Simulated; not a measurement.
A single-point calculation of ZrO2 (started from an entry of an open crystallographic database) with a PAW code, at the level DDH-PBE0. The geometry is the r2SCAN minimum.

```yaml
crystal:
  lattice:
    - [5.2866274263, 0.0, 0.0]
    - [0.0, 5.0727027697, 0.0]
    - [0.0, 0.0, 5.0980498608]
  atoms:
    - { symbol: Zr, position: [0.9694349818, 0.7335276702, 0.7512065003] }
    - { symbol: Zr, position: [0.0305650182, 0.2664723298, 0.2512065003] }
    - { symbol: Zr, position: [0.4694349818, 0.2664723298, 0.7512065003] }
    - { symbol: Zr, position: [0.5305650182, 0.7335276702, 0.2512065003] }
    - { symbol: O, position: [0.6341111608, 0.9322157607, 0.8928131634] }
    - { symbol: O, position: [0.3658888392, 0.0677842393, 0.3928131634] }
    - { symbol: O, position: [0.1341111608, 0.0677842393, 0.8928131634] }
    - { symbol: O, position: [0.8658888392, 0.9322157607, 0.3928131634] }
    - { symbol: O, position: [0.7705720014, 0.4636329632, -1.96637e-05] }
    - { symbol: O, position: [0.2294279986, 0.5363670368, 0.4999803363] }
    - { symbol: O, position: [0.2705720014, 0.5363670368, -1.96637e-05] }
    - { symbol: O, position: [0.7294279986, 0.4636329632, 0.4999803363] }
  host: atoms
kpoints:
  mp_grid: { grid: [4, 4, 4] }
  band_path:
    path:
      - [0.0, 0.0, 0.0]
      - [0.5, 0.0, 0.0]
      - [0.5, 0.5, 0.0]
      - [0.0, 0.5, 0.0]
      - [0.0, 0.0, 0.5]
      - [0.5, 0.0, 0.5]
      - [0.5, 0.5, 0.5]
      - [0.0, 0.5, 0.5]
      - [0.05, 0.5, 0.0]
    npoints: 1
hamiltonian:
  xc:
    exchange: pbe
    correlation: pbe
    exx: { coeff: inverse_dielectric }
scf:
  occupations: { method: fixed }
  n_extra_bands: 7
output:
  forces: true
  stress: true
  eigenvalues: true
```

In the abridged output below, numbers in square brackets stand for lines, or ends of lines, that were taken out.
```
Pseudopotential: Zr, paw, valence charge 12, recommended cutoff 420 eV (normal)
Pseudopotential: O, paw, valence charge 6, recommended cutoff 420 eV (normal)
Functional definition: unnamed
[1]
Crystal: 12 atoms, lattice volume = 136.717 Å³
Basis set: ecut = 420 eV, 2649 PW (Γ)
Bands: 55, of which v1, the nominal top of the filled ones, is band 48 counted from 1 (47 counted from 0)
Symmetry: 4 space group operations
Space group: Pca21 (ITA 29)
k-points: 27 of 64 (time reversal used)
[warm-up without exact exchange]
SCF 1 stopped early in 3 iterations: F = -21295.820259 eV  dr2 = 6.31e-4
[exact exchange on]
SCF 2 stopped early in 8 iterations: F = -21301.786161 eV  dr2 = 5.55e-6
hybrid outer 1: dexx = +4.140e-2 eV, tail = 3.99e-5 eV
SCF 3 converged in 5 iterations: F = -21301.786148 eV  dr2 = 1.31e-9
hybrid outer 2: dexx = +7.901e-7 eV, tail = 7.14e-9 eV, Δε = 1.72e-3 eV, ΔF = 1.39e-3 eV/Å
Free energy (F): -21301.786148 eV
[2]
--- Forces (eV/Å), atoms counted from 1 ---
  atom   1  Zr    -0.03694      0.04146    -0.02588
  atom   2  Zr      0.03694    -0.04146    -0.02588
  atom   3  Zr    -0.03694    -0.04146    -0.02588
  atom   4  Zr      0.03694      0.04146    -0.02588
  atom   5  O       0.00619      0.00954      0.01376
  atom   6  O     -0.00619    -0.00954      0.01376
  atom   7  O       0.00619    -0.00954      0.01376
  atom   8  O     -0.00619      0.00954      0.01376
  atom   9  O       0.01009      0.03809      0.01211
  atom  10  O     -0.01009    -0.03809      0.01211
  atom  11  O       0.01009    -0.03809      0.01211
  atom  12  O     -0.01009      0.03809      0.01211
--- Stress (GPa, compression-positive) ---
       -0.945274       0.000000       0.000000
        0.000000      -1.047023       0.000000
        0.000000       0.000000      -0.850471
  P = ⅓ Tr σ = -0.9476 GPa (-9.476 kbar)
--- Band table (eV; the first three rows and the last of 27) ---
[3]
```

The rows of the band table are 0: (0, 0, 0) = Γ, 1: (0, 0, 1/4), 2: (0, 0, -1/2) = Z, 26: (-1/2, -1/2, -1/2) = R.

Q: What stood in the gaps? They hold ε∞ and the exchange fraction, the Fermi energy and the band table.

A:
```
[1]
ε∞ on k-mesh 2×2×2 of a primitive cell: xx 5.3245, yy 5.6680, zz 5.3788; 3/Tr ε∞, of that cell with its empty space = 0.18324767763283026
[2]
Fermi energy:    10.042096 eV
[3]
  k-point 0: bands = […, 8.9484, 9.0712, 9.2665, 9.7853, 9.9315, 10.0421, 16.2157, 16.2615, 16.4701, 16.7825, …]
  k-point 1: bands = […, 8.9645, 9.1371, 9.2714, 9.7180, 9.8424, 9.9001, 15.9274, 16.2739, 16.3535, 16.6583, …]
  k-point 2: bands = […, 9.1429, 9.1429, 9.6716, 9.6716, 9.7686, 9.7686, 15.8421, 15.8421, 16.4060, 16.4060, …]
  k-point 26: bands = […, 8.5677, 8.5677, 9.1814, 9.1814, 9.1814, 9.1814, 15.8825, 15.8825, 15.8825, 15.8825, …]
```
Only the leading digits can be foreseen; the rest is this run's record.

DDH-PBE0 gives an indirect gap of 5.62 eV, from Γ to Y; the least direct gap is 5.74 eV at S–Y (0.90 of the way from S). The fraction of exact exchange came out as 0.183. The mean pressure at these positions is -0.9 GPa, compression counted positive. (The program warns that its thresholds are loose for a hybrid's stress.) The largest force is 0.06 eV/Å.

Command: `dft run input.yaml --threads 4 --pin off --max-ram 7372MiB --backend cpu --events-out ev --progress --plain --runs-dir out`. Wall time 5.3 min on 4 threads of Arm Neoverse V1, on a shared host; peak host memory 3.6 GiB.

Spin-unpolarised throughout; all numbers are computed.

The meshes of the hybrids are coarse, so their gaps aren't converged to the digits shown.
